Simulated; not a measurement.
**MoS2: field gradients at two levels of theory**

Cell: a computed structure from the Materials Project (it need not be an observed phase), ions relaxed with PBE at fixed cell.

```cif
data_MoS2
_symmetry_space_group_name_H-M 'P6_3/mmc'
_symmetry_Int_Tables_number 194
_cell_length_a 3.1854
_cell_length_b 3.1854
_cell_length_c 13.1784
_cell_angle_alpha 90.000
_cell_angle_beta 90.000
_cell_angle_gamma 120.000
loop_
_atom_site_label
_atom_site_type_symbol
_atom_site_symmetry_multiplicity
_atom_site_Wyckoff_symbol
_atom_site_fract_x
_atom_site_fract_y
_atom_site_fract_z
Mo Mo 2 b 0.0000 0.0000 0.2500
S S 4 f 0.3333 0.6667 0.3684
```

One atom of each set is listed.

First run. The numbers come from a DFT calculation (PBE, plane waves and PAW, scalar-relativistic, collinear spin, 420 eV cutoff, Γ-centred 11×11×3 k-points, Fermi–Dirac smearing 0.02 eV). Start moments as typed (μB): 2 on each Mo, none on the rest.

```json
{"site": "Mo", "V_zz (10²¹ V/m²)": "-7.65", "η": "0.00"}
{"site": "S", "V_zz (10²¹ V/m²)": "-5.59", "η": "0.00"}
```

Second run. The same atoms and settings, except that the functional is r2SCAN and the cutoff is 500 eV.

Question: What does the second run give?

Answer: 

```
site   V_zz     η  change of V_zz
  Mo  -7.73  0.00           -0.08
   S  -5.63  0.00           -0.04
```

The largest change of V_zz is on Mo, from -7.65 to -7.73. In per cent, |V_zz| changes by +1 on Mo, +1 on S (all sites that start above 0.5).

Without spin–orbit coupling (the program notes it for Mo) the gradients can shift by some per cent, and by up to a factor of two, as the program warns. The start moments die out, and the run ends without spin.
For the second run: The program didn't check the stability of this electronic state in full, so a lower one may lie near.

Of two timed runs behind this (inputs of 6 atoms), the shorter took 20 s of wall time and the longer 27 s, on 4 threads of Intel Xeon Platinum 8259CL (Skylake/Cascade Lake). Launch command: `dft run input.yaml --threads 4 --pin off --max-ram 10240MiB --backend cpu --events-out ev --progress --plain --runs-dir out`. The hosts were shared, so the times are rough. The program was a development build.
